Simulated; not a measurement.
**Ti2O: a faulty run and its cure**

Intended: Ti2O, r2SCAN, plane waves and PAW. The input:

```yaml
crystal:
  lattice:
    - [2.9193980238, 0.0, 0.0]
    - [-1.4596990119, 2.5282728524, 0.0]
    - [0.0, 0.0, 4.713]
  atoms:
    - { symbol: Ti, position: [0.6666666667, 0.3333333333, 0.27874] }
    - { symbol: Ti, position: [0.3333333333, 0.6666666667, 0.72126] }
    - { symbol: O, position: [0.0, 0.0, 0.0] }
basis:
  ecutwfc: 500
kpoints:
  mp_grid: { grid: [1, 1, 1] }
hamiltonian:
  xc: r2scan
scf:
  occupations: { method: gaussian, width: 0.1 }
output:
  forces: true
  stress: true
  eigenvalues: true
```

Command:

```bash
dft run input.yaml --threads 1 --pin off --max-ram 2560MiB --backend cpu --events-out ev --progress --plain --runs-dir out
```

The program printed (HF is the Harris–Foulkes energy, dr2 the density residual in eV):

```text
Crystal: 3 atoms, lattice volume = 34.787 Å³
Basis set: ecut = 500 eV, 881 PW (Γ), exchange–correlation on 96×96×144 points (64 copies of the dense FFT grid, shifted against one another)
Bands: 19, of which v1, the nominal top of the filled ones, is band 15 counted from 1 (14 counted from 0)
Symmetry: 12 space group operations
Space group: P-3m1 (ITA 164), of the structure as read, at distance tolerance 3.3e-5 Å
k-points: 1
PAW frozen core: Ti, regenerated for the run's functional (the file was generated under x = pbe(κ = 0.804, μ = 0.2195), c = pbe(β = 0.0667))
PAW frozen core: O, regenerated for the run's functional (the file was generated under x = pbe(κ = 0.804, μ = 0.2195), c = pbe(β = 0.0667))
Initial density: superposition of atomic densities, corrected by the library's trained network
SCF iter   1: HF=-5575.054876 eV  Δρ=1.20e-1  dr2=3.56e0  dr2_τ=5.87e-1
SCF iter   2: HF=-5574.809052 eV  Δρ=4.68e-2  dr2=4.60e-1  dr2_τ=9.64e-2
SCF iter   3: HF=-5574.843057 eV  Δρ=3.20e-2  dr2=1.26e-1  dr2_τ=1.72e-2
SCF iter   4: HF=-5574.870757 eV  Δρ=1.28e-2  dr2=4.32e-2  dr2_τ=6.27e-3
   ...
SCF iter   8: HF=-5574.865644 eV  Δρ=4.24e-4  dr2=2.96e-5  dr2_τ=1.79e-6
SCF iter   9: HF=-5574.865659 eV  Δρ=1.38e-4  dr2=3.38e-6  dr2_τ=2.05e-7
SCF iter  10: F=-5574.865658 eV  HF=-5574.865658 eV  Δρ=5.27e-6  dr2=3.03e-9  dr2_τ=6.15e-10
SCF 1 converged in 10 iterations: F = -5574.865658 eV  dr2 = 3.03e-9
SCF converged after 10 iterations
Free energy (F): -5574.865658 eV
E sigma→0 (E₀):  -5574.790626 eV
Entropy (-TS):   -0.150066 eV (-50.022 meV/atom)
Fermi energy:    16.696869 eV
--- Forces (eV/Å), atoms counted from 1 ---
  atom   1  Ti    -0.00000000    -0.00000000    -3.66338124
  atom   2  Ti     0.00000000     0.00000000     3.66338124
  atom   3  O     -0.00000000    -0.00000000     0.00000000
--- Stress (GPa, compression-positive) ---
       73.824958      -0.000000       0.000000
       -0.000000      73.824958      -0.000000
        0.000000       0.000000      66.655017
  P = ⅓ Tr σ = 71.4350 GPa (714.350 kbar)
```

Problem. What is the cause?
A. No empty bands beside a smearing
B. An atom left out of the cell, with fixed occupations
C. A key that the program doesn't know
D. A cutoff meant in rydberg typed as eV
E. One k-point for a metal

Solution. E. One point can't sample a Fermi surface. The cure is a converged mesh.

Fix:

```diff
 kpoints:
-  mp_grid: { grid: [1, 1, 1] }
+  mp_grid: { grid: [18, 18, 10] }
```

The mended run converges, with a pressure of 9.02 GPa, no gap. The faulty run's energy lay 1.94 eV per atom higher.

Time of the mended run: 14 s on 1 thread of Intel(R) Xeon(R) 6975P-C (Granite Rapids) (shared host), peak memory 0.6 GiB.